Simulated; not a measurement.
# Ni3Sn: one candidate structure, part 2 of 3

Where does Ni3Sn go from the start given, structure reported for this formula (Fm-3m, No. 225)?

DFT r2SCAN, scalar-relativistic, plane waves, PAW.

## (3) Coarse relaxation

input.yaml

```yaml
crystal:
  lattice:
    - [0.0, 2.99, 2.99]
    - [2.99, 0.0, 2.99]
    - [2.99, 2.99, 0.0]
  atoms:
    - { symbol: Ni, position: [0.5, 0.5, 0.5] }
    - { symbol: Ni, position: [0.25, 0.25, 0.25] }
    - { symbol: Ni, position: [0.75, 0.75, 0.75] }
    - { symbol: Sn, position: [0.0, 0.0, 0.0] }
basis:
  ecutwfc: 500
kpoints:
  mp_grid: { grid: [6, 6, 6] }
hamiltonian:
  xc: r2scan
scf:
  occupations: { method: gaussian, width: 0.1 }
  lower_state_search: "off"
output:
  forces: true
  stress: true
  eigenvalues: true
relax:
  adjacent_minimum: "off"
  f_tol: 0.04
  max_steps: 70
  cell: { stress_tol: 0.4 }
```

Launch:

```bash
$ dft run input.yaml --threads 1 --pin off --max-ram 2560MiB --backend cpu --events-out ev --progress --plain --runs-dir out
```

Output:

```text
Warning: RAYON_NUM_THREADS=1 ignored (pool sized by the plan → 1); use --threads N
Engine: dft, aarch64-unknown-linux-gnu
Pseudopotentials: kind: paw
Pseudopotential: Ni, paw, valence charge 18, recommended cutoff 500 eV (meta_gga), Ni.paw
Pseudopotential: Sn, paw, valence charge 14, recommended cutoff 500 eV (meta_gga), Sn.paw
Functional definition: r2SCAN
  parameter k0 = 0.174
  parameter k1 = 0.065
  parameter a1 = 4.9479
  exchange = r2scan_x(k0 = k0, k1 = k1, a1 = a1)
  correlation = r2scan_c
Crystal: 4 atoms, lattice volume = 53.462 Å³
Basis set: ecut = 500 eV, 1363 PW (Γ), exchange–correlation on 128×128×128 points (64 copies of the dense FFT grid, shifted against one another)
Bands: 41, of which v1, the nominal top of the filled ones, is band 34 counted from 1 (33 counted from 0)
Symmetry: 48 space group operations
Space group: Fm-3m (ITA 225), of the structure as read, at distance tolerance 3.8e-5 Å
k-points: 16 of 216
Non-local potential: Ni, projectors of the file, l = 0: 3, l = 1: 2, l = 2: 3, l = 3: 1
Non-local potential: Sn, projectors of the file, l = 0: 2, l = 1: 2, l = 2: 2, l = 3: 2
PAW form: soft (Blöchl's): semilocal exchange-correlation on the pseudo side does not see the compensation charge
PAW frozen core: Ni, regenerated for the run's functional (the file was generated under x = pbe(κ = 0.804, μ = 0.2195149727645171), c = pbe(β = 0.06672455060314922))
PAW frozen core: Sn, regenerated for the run's functional (the file was generated under x = pbe(κ = 0.804, μ = 0.2195149727645171), c = pbe(β = 0.06672455060314922))
PAW one-centre angular grid: Ni, 590 points (default); XC on 160 Gauss nodes
PAW one-centre angular grid: Sn, 590 points (default); XC on 249 of its mesh's 2787 points in the sphere
Initial density: superposition of atomic densities (neutral atoms: chi_scale 0, normalization atom), corrected by the library's trained network
Initial wavefunctions: pseudopotential atomic-orbital guess
Functional: x = r2scan, c = r2scan; τ floored in thin density (d = 2e-4 eV/Å³)
SCF iter   1: F=-23574.598706 eV  HF=-23574.548747 eV  |F-HF|=5.00e-2  |Δ(HF+E_count)|=         —  Δρ=2.34e-2  dr2=2.06e-1  dr2_τ=1.19e-1  ethr=1.77e-3  ⟨swp⟩=5.6  Hψ=2593  notcnv=0  defer=1
preconditioner: auto → none  [insulator: Δε(μ)=0.201 eV  Ē_g=12.086 eV  σ=0.100 eV  W_gap=0.57  n_scr=14 (ndim 8)  ℏωp=33.7 eV  f_vac=0.000  D(μ)=3.72/eV (n_scr^D=50)  ε∞_Penn≈8.8]
SCF iter   2: F=-23573.835488 eV  HF=-23574.817401 eV  |F-HF|=9.82e-1  |Δ(HF+E_count)|=   2.69e-1  Δρ=4.84e-2  dr2=9.74e-1  dr2_τ=4.50e-3  ethr=3.02e-4  ⟨swp⟩=3.1  Hψ=1471  notcnv=0  defer=30  recentre
SCF iter   3: F=-23574.200869 eV  HF=-23574.753135 eV  |F-HF|=5.52e-1  |Δ(HF+E_count)|=   6.43e-2  Δρ=3.68e-2  dr2=5.95e-1  dr2_τ=2.94e-3  ethr=3.02e-4  ⟨swp⟩=2.5  Hψ=1298  notcnv=0  defer=30
SCF iter   4: F=-23574.715617 eV  HF=-23574.718647 eV  |F-HF|=3.03e-3  |Δ(HF+E_count)|=   3.45e-2  Δρ=5.80e-3  dr2=1.07e-2  dr2_τ=1.29e-4  ethr=3.02e-4  ⟨swp⟩=2.0  Hψ=925  notcnv=0  defer=30
SCF iter   5: F=-23574.712716 eV  HF=-23574.719935 eV  |F-HF|=7.22e-3  |Δ(HF+E_count)|=   1.29e-3  Δρ=4.06e-3  dr2=5.71e-3  dr2_τ=3.42e-5  ethr=1.57e-5  ⟨swp⟩=2.0  Hψ=1012  notcnv=0  defer=30
SCF iter   6: F=-23574.717802 eV  HF=-23574.719133 eV  |F-HF|=1.33e-3  |Δ(HF+E_count)|=   8.03e-4  Δρ=1.88e-3  dr2=1.33e-3  dr2_τ=8.78e-6  ethr=8.39e-6  ⟨swp⟩=2.2  Hψ=865  notcnv=0  defer=30
SCF iter   7: F=-23574.718876 eV  HF=-23574.718998 eV  |F-HF|=1.22e-4  |Δ(HF+E_count)|=   1.34e-4  Δρ=5.69e-4  dr2=1.49e-4  dr2_τ=2.14e-6  ethr=1.95e-6  ⟨swp⟩=2.0  Hψ=891  notcnv=0  defer=30
SCF iter   8: F=-23574.718996 eV  HF=-23574.719001 eV  |F-HF|=5.66e-6  |Δ(HF+E_count)|=   3.11e-6  Δρ=1.50e-4  dr2=8.98e-6  dr2_τ=1.16e-7  ethr=2.18e-7  ⟨swp⟩=1.1  Hψ=692  notcnv=0  defer=30
SCF iter   9: F=-23574.719008 eV  HF=-23574.719008 eV  |F-HF|=7.94e-8  |Δ(HF+E_count)|=   6.74e-6  Δρ=2.23e-5  dr2=1.49e-7  dr2_τ=3.46e-9  ethr=1.32e-8  ⟨swp⟩=2.3  Hψ=972  notcnv=0  defer=30
SCF iter  10: F=-23574.719008 eV  HF=-23574.719008 eV  |F-HF|=1.98e-9  |Δ(HF+E_count)|=   3.58e-8  Δρ=4.67e-6  dr2=6.46e-9  dr2_τ=1.60e-10  ethr=1.47e-10  ⟨swp⟩=9.7  Hψ=3195  notcnv=0
SCF 1 converged in 10 iterations: F = -23574.719008 eV  dr2 = 6.46e-9
relax step   1: F+E_penalty+E_count = -23574.71900816 eV  Δ(F+E_penalty+E_count) = +0.000e0 eV  max|allowed force component| = 2.082e-17 eV/Å  Δτ_max = 0.0000 Å  P = -9.246 GPa  Ω = 53.462 Å³  (10 SCF iters, dr2 threshold 1.00e-7 eV, accepted)
Crystal: 4 atoms, lattice volume = 50.548 Å³
Basis set: ecut = 500 eV, 1243 PW (Γ), exchange–correlation on 128×128×128 points (64 copies of the dense FFT grid, shifted against one another)
Initial density: handed on by an earlier stage of this run
Initial wavefunctions: those handed on with the density
iter 1 solved again at ethr=1.56e-5 eV; its pass at ethr=3.10e-3 eV (dr2=1.06e-2 eV) is discarded
SCF iter   1: F=-23574.802788 eV  HF=-23574.645468 eV  |F-HF|=1.57e-1  |Δ(HF+E_count)|=         —  Δρ=5.30e-3  dr2=1.13e-2  dr2_τ=9.42e-2  ethr=1.56e-5  ⟨swp⟩=2.2  Hψ=3526  notcnv=0
preconditioner: auto → Kerker (q_TF=auto, 2.867 Å⁻¹)  [metal: Δε(μ)=0.061 eV  Ē_g=12.478 eV  σ=0.100 eV  W_gap=0.31  n_scr=14 (ndim 8)  ℏωp=34.6 eV  f_vac=0.000  D(μ)=3.49/eV (n_scr^D=26)]
SCF iter   2: F=-23574.790156 eV  HF=-23574.816979 eV  |F-HF|=2.68e-2  |Δ(HF+E_count)|=   1.72e-1  Δρ=8.11e-3  dr2=2.80e-2  dr2_τ=7.71e-5  ethr=1.56e-5  ⟨swp⟩=2.0  Hψ=1376  notcnv=0  recentre
SCF iter   3: F=-23574.808548 eV  HF=-23574.814506 eV  |F-HF|=5.96e-3  |Δ(HF+E_count)|=   2.47e-3  Δρ=3.44e-3  dr2=7.33e-3  dr2_τ=1.92e-5  ethr=1.56e-5  ⟨swp⟩=2.0  Hψ=977  notcnv=0
SCF iter   4: F=-23574.795770 eV  HF=-23574.814744 eV  |F-HF|=1.90e-2  |Δ(HF+E_count)|=   2.38e-4  Δρ=7.01e-3  dr2=1.95e-2  dr2_τ=7.45e-5  ethr=1.08e-5  ⟨swp⟩=2.0  Hψ=1023  notcnv=0  recentre
SCF iter   5: F=-23574.812668 eV  HF=-23574.813512 eV  |F-HF|=8.44e-4  |Δ(HF+E_count)|=   1.23e-3  Δρ=1.67e-3  dr2=1.53e-3  dr2_τ=4.94e-6  ethr=1.08e-5  ⟨swp⟩=1.9  Hψ=835  notcnv=0
SCF iter   6: F=-23574.811985 eV  HF=-23574.813336 eV  |F-HF|=1.35e-3  |Δ(HF+E_count)|=   1.76e-4  Δρ=2.59e-3  dr2=1.93e-3  dr2_τ=6.26e-6  ethr=2.24e-6  ⟨swp⟩=2.1  Hψ=941  notcnv=0
SCF iter   7: F=-23574.812492 eV  HF=-23574.813276 eV  |F-HF|=7.84e-4  |Δ(HF+E_count)|=   5.97e-5  Δρ=1.89e-3  dr2=1.04e-3  dr2_τ=2.95e-6  ethr=2.24e-6  ⟨swp⟩=1.0  Hψ=722  notcnv=0
SCF iter   8: F=-23574.813028 eV  HF=-23574.813169 eV  |F-HF|=1.41e-4  |Δ(HF+E_count)|=   1.07e-4  Δρ=7.89e-4  dr2=1.84e-4  dr2_τ=6.70e-7  ethr=1.52e-6  ⟨swp⟩=1.1  Hψ=701  notcnv=0
SCF iter   9: F=-23574.813131 eV  HF=-23574.813140 eV  |F-HF|=8.72e-6  |Δ(HF+E_count)|=   2.93e-5  Δρ=2.01e-4  dr2=1.27e-5  dr2_τ=7.87e-8  ethr=2.71e-7  ⟨swp⟩=2.2  Hψ=772  notcnv=0
SCF iter  10: F=-23574.813139 eV  HF=-23574.813139 eV  |F-HF|=2.13e-7  |Δ(HF+E_count)|=   7.57e-7  Δρ=3.58e-5  dr2=4.16e-7  dr2_τ=1.93e-9  ethr=1.87e-8  ⟨swp⟩=2.2  Hψ=914  notcnv=0
SCF iter  11: F=-23574.813139 eV  HF=-23574.813139 eV  |F-HF|=1.09e-7  |Δ(HF+E_count)|=   1.99e-8  Δρ=1.60e-5  dr2=1.11e-7  dr2_τ=2.90e-10  ethr=5.88e-10  ⟨swp⟩=8.1  Hψ=3063  notcnv=0
SCF 2 converged in 11 iterations: F = -23574.813139 eV  dr2 = 1.11e-7
relax step   2: F+E_penalty+E_count = -23574.81313906 eV  Δ(F+E_penalty+E_count) = -9.413e-2 eV  max|allowed force component| = 1.758e-16 eV/Å  Δτ_max = 0.0000 Å  P = -0.307 GPa  Ω = 50.548 Å³  energy of the carried Pulay correction = +2.703e-3 eV  (11 SCF iters, dr2 threshold 4.00e-7 eV, accepted)
Initial wavefunctions: pseudopotential atomic-orbital guess (no wavefunctions were taken with the density)
iter 1 solved again at ethr=2.45e-8 eV; its pass at ethr=3.10e-3 eV (dr2=1.67e-5 eV) is discarded
SCF iter   1: F=-23574.810977 eV  HF=-23574.810978 eV  |F-HF|=1.80e-7  |Δ(HF+E_count)|=         —  Δρ=1.64e-4  dr2=3.57e-6  dr2_τ=4.59e-6  ethr=2.45e-8  ⟨swp⟩=3.9  Hψ=4837  notcnv=0
preconditioner: auto → Kerker (q_TF=auto, 2.867 Å⁻¹)  [metal: Δε(μ)=0.061 eV  Ē_g=12.502 eV  σ=0.100 eV  W_gap=0.31  n_scr=14 (ndim 8)  ℏωp=34.6 eV  f_vac=0.000  D(μ)=3.45/eV (n_scr^D=26)]
SCF iter   2: F=-23574.810967 eV  HF=-23574.810982 eV  |F-HF|=1.48e-5  |Δ(HF+E_count)|=   4.79e-6  Δρ=2.96e-4  dr2=2.58e-5  dr2_τ=5.19e-7  ethr=5.25e-9  ⟨swp⟩=2.0  Hψ=1203  notcnv=0
SCF iter   3: F=-23574.810946 eV  HF=-23574.810984 eV  |F-HF|=3.82e-5  |Δ(HF+E_count)|=   1.77e-6  Δρ=3.19e-4  dr2=3.45e-5  dr2_τ=3.58e-7  ethr=5.25e-9  ⟨swp⟩=2.2  Hψ=1215  notcnv=0
SCF iter   4: F=-23574.810911 eV  HF=-23574.810985 eV  |F-HF|=7.32e-5  |Δ(HF+E_count)|=   4.80e-7  Δρ=4.42e-4  dr2=7.45e-5  dr2_τ=3.14e-7  ethr=5.25e-9  ⟨swp⟩=2.2  Hψ=1181  notcnv=0
SCF iter   5: F=-23574.810975 eV  HF=-23574.810980 eV  |F-HF|=5.08e-6  |Δ(HF+E_count)|=   4.20e-6  Δρ=1.23e-4  dr2=5.48e-6  dr2_τ=2.85e-8  ethr=5.25e-9  ⟨swp⟩=2.0  Hψ=890  notcnv=0
SCF iter   6: F=-23574.810980 eV  HF=-23574.810980 eV  |F-HF|=7.30e-8  |Δ(HF+E_count)|=   3.68e-8  Δρ=1.81e-5  dr2=9.79e-8  dr2_τ=1.28e-9  ethr=5.25e-9  ⟨swp⟩=1.1  Hψ=671  notcnv=0
SCF iter   7: F=-23574.810980 eV  HF=-23574.810980 eV  |F-HF|=1.34e-9  |Δ(HF+E_count)|=   8.96e-9  Δρ=2.49e-6  dr2=2.20e-9  dr2_τ=6.31e-11  ethr=3.76e-12  ⟨swp⟩=4.2  Hψ=3239  notcnv=0
SCF 3 converged in 7 iterations: F = -23574.810980 eV  dr2 = 2.20e-9
relax step   3: F+E_penalty+E_count = -23574.81098033 eV  Δ(F+E_penalty+E_count) = +2.159e-3 eV  max|allowed force component| = 1.457e-16 eV/Å  Δτ_max = 0.0000 Å  P = -0.363 GPa  Ω = 50.548 Å³  stress off target by 3.63e-1 GPa  SCF on the basis re-selected at this cell (its energy is not comparable with the rows above)  (7 SCF iters)
basis re-selected at this cell: Δ(F+E_penalty+E_count) = +2.159e-3 eV, ΔP = -0.056 GPa vs the last step (what re-selecting the basis moved, of the pressure what is left beyond the Pulay correction that the steps carried, after the strain that the cell walked since its last selection, with what the two solves' SCF thresholds leave and, on support functions, any second-order correction that the steps lacked; it is no measure of the basis error at this ecutwfc). This SCF's stress stands 3.63e-1 GPa from its target on what of the cell is left free (relax.cell.stress_tol is 4.00e-1 GPa) and its largest allowed force component is 1.46e-16 eV/Å (relax.f_tol is 4.00e-2 eV/Å): within both
SCF converged after 7 iterations
Free energy (F): -23574.810980 eV
Harris-Foulkes:  -23574.810980 eV  (|F-HF|=1.34e-9)
Internal energy: -23574.793708 eV  (E = F + TS)
E sigma→0 (E₀):  -23574.802344 eV
Entropy (-TS):   -0.017272 eV (-4.318 meV/atom)
Fermi energy:    17.883058 eV
--- Per-component energies (eV) ---
  E_band       = -914.072019
  E_kinetic    = 1045.205990
  E_local      = -11497.307331  (includes V_loc(G=0)·N_el)
  E_nonlocal   = 1908.819887
  E_hartree    = 5069.584917
  E_xc         = -609.998977
  E_vxc        = -454.398548  (∫ρ·V_xc dr)
  E_paw        = -9115.440724  (= ΣΔE_a)
  E_vpaw       = -2088.081488  (= ΣTr[D̂ρ^β])
  E_aug_tail   = 0.000694  (compensation charges beyond the density's cutoff)
  E_vtau       = 32.522651  (kinetic-family band-sum trace: ∫τ·v_τ [+ j·A + Jᵃ·Aᵃ] dr)
  E_ewald      = -10375.493279
  E_core_change = -0.164886  (= ΣΔE_core)
  E_smearing   = -0.017272  (= −TS)
  E_closure    = -0.000000  (closes the sum)
  Σ components = -23574.810980   (vs F -23574.810980, Δ=0.00e0)
--- Forces (eV/Å), atoms counted from 1 ---
  atom   1  Ni     0.00000000     0.00000000    -0.00000000
  atom   2  Ni    -0.00000000    -0.00000000    -0.00000000
  atom   3  Ni     0.00000000     0.00000000     0.00000000
  atom   4  Sn    -0.00000000    -0.00000000     0.00000000
  max |Σ_I F_I| component: 1.85e-17 eV/Å
--- Stress (GPa, compression-positive) ---
       -0.363106      -0.000000       0.000000
        0.000000      -0.363106       0.000000
        0.000000       0.000000      -0.363106
  P = ⅓ Tr σ = -0.3631 GPa (-3.631 kbar)
--- Band table (eV; the first three rows and the last of 16) ---
  k-point 0: bands = ["-88.7296", "-88.7256", "-88.4644", "-47.6839", "-47.6839", "-47.6839", "-47.6729", "-47.6729", "-47.6729", "-47.4015", "-47.4015", "-47.4015", "-4.2586", "-4.2586", "-4.2586", "-4.1907", "-4.1907", "5.9390", "14.0346", "14.0346", "14.0346", "14.5383", "14.5383", "15.5905", "15.5905", "15.5905", "16.9000", "16.9000", "16.9000", "17.0736", "17.0736", "17.1206", "17.1206", "22.0402", "22.1762", "22.1762", "22.1762", "23.2210", "23.2210", "23.2210", "25.1004"]
  k-point 1: bands = ["-88.7292", "-88.7259", "-88.4645", "-47.6852", "-47.6837", "-47.6837", "-47.6736", "-47.6736", "-47.6713", "-47.4020", "-47.4011", "-47.4011", "-4.2588", "-4.2550", "-4.2550", "-4.1889", "-4.1889", "6.3221", "13.5527", "13.9687", "13.9687", "14.7642", "14.7642", "15.4859", "15.5347", "15.5347", "16.5006", "16.6688", "16.6688", "17.0847", "17.0847", "17.1619", "17.1619", "19.7642", "21.5853", "21.5853", "22.1211", "23.4588", "23.4588", "24.2292", "25.3207"]
  k-point 2: bands = ["-88.7284", "-88.7265", "-88.4647", "-47.6838", "-47.6831", "-47.6831", "-47.6750", "-47.6750", "-47.6722", "-47.4029", "-47.4003", "-47.4003", "-4.2595", "-4.2489", "-4.2489", "-4.1845", "-4.1845", "7.4008", "11.9766", "13.9352", "13.9352", "15.1170", "15.1170", "15.1871", "15.4781", "15.4781", "16.1863", "16.3103", "16.3103", "17.0355", "17.0355", "17.1686", "17.1686", "18.0640", "21.2083", "21.2083", "21.8125", "22.5490", "22.5490", "24.3679", "27.5452"]
  k-point 15: bands = ["-88.7276", "-88.7270", "-88.4650", "-47.6948", "-47.6872", "-47.6865", "-47.6735", "-47.6661", "-47.6653", "-47.4045", "-47.4001", "-47.3981", "-4.2675", "-4.2419", "-4.2290", "-4.1990", "-4.1735", "9.2914", "11.6698", "12.9741", "13.3818", "14.7993", "15.2121", "15.3045", "15.4760", "15.7170", "15.9136", "16.1550", "16.4844", "16.7902", "17.0084", "17.0609", "17.2360", "17.3248", "17.4125", "17.4699", "22.5218", "23.2669", "26.3587", "27.0190", "30.7728"]
--- Relaxed structure (2 steps of the walk, 2 accepted, 1 SCFs on fresh bases) ---
  F+E_penalty+E_count = -23574.81098033 eV   max|allowed force component| = 1.457e-16 eV/Å   (the final SCF, on the basis selected at the relaxed cell)
  cell:  # Å, volume = 50.5482 Å³
    - [2.866146768503769e-34, 2.934664937017187, 2.9346649370171867]
    - [2.9346649370171867, -1.6241498354854693e-34, 2.9346649370171867]
    - [2.9346649370171867, 2.934664937017187, 8.598440305511309e-35]
  atoms:
    - { symbol: Ni, position: [0.49999999999999994, 0.5, 0.5] }
    - { symbol: Ni, position: [0.24999999999999997, 0.25, 0.25] }
    - { symbol: Ni, position: [0.75, 0.7500000000000002, 0.7499999999999999] }
    - { symbol: Sn, position: [-1.4677298471805594e-35, 1.476116874878734e-35, 2.46578614326334e-35] }
```

Wall time 26 s (1 thread of an Arm CPU, shared host); peak memory 0.5 GiB.

Relaxation path:

| step | energy from step 1 (eV/cell) | largest force component (eV/Å) | pressure (GPa) | volume (Å³) |
| --- | --- | --- | --- | --- |
| 1 | 0.0000 | 0.0000 | -9.25 | 53.46 |
| 2 | -0.0941 | 0.0000 | -0.31 | 50.55 |
| 3 | -0.0920 | 0.0000 | -0.36 | 50.55 |

Step 1 is the start. Step 3 repeats the geometry before it on a plane-wave basis chosen anew for that cell, so its energy need not be comparable with the rows above.

Lengths and angles in the start's conventional setting:

|  | before | after | change |
| --- | --- | --- | --- |
| a (Å) | 5.980 | 5.869 | -1.9 % |
| b (Å) | 5.980 | 5.869 | -1.9 % |
| c (Å) | 5.980 | 5.869 | -1.9 % |
| volume (Å³/atom) | 13.37 | 12.64 | -5.4 % |
| shortest distance (Å) | 2.589 | 2.541 | -1.9 % |
| space group (0.01 Å) | Fm-3m | Fm-3m | same |

Forces and stress were held to the start's 48 operations: a distortion of lower symmetry was not tested.

[end of part 2 of 3]
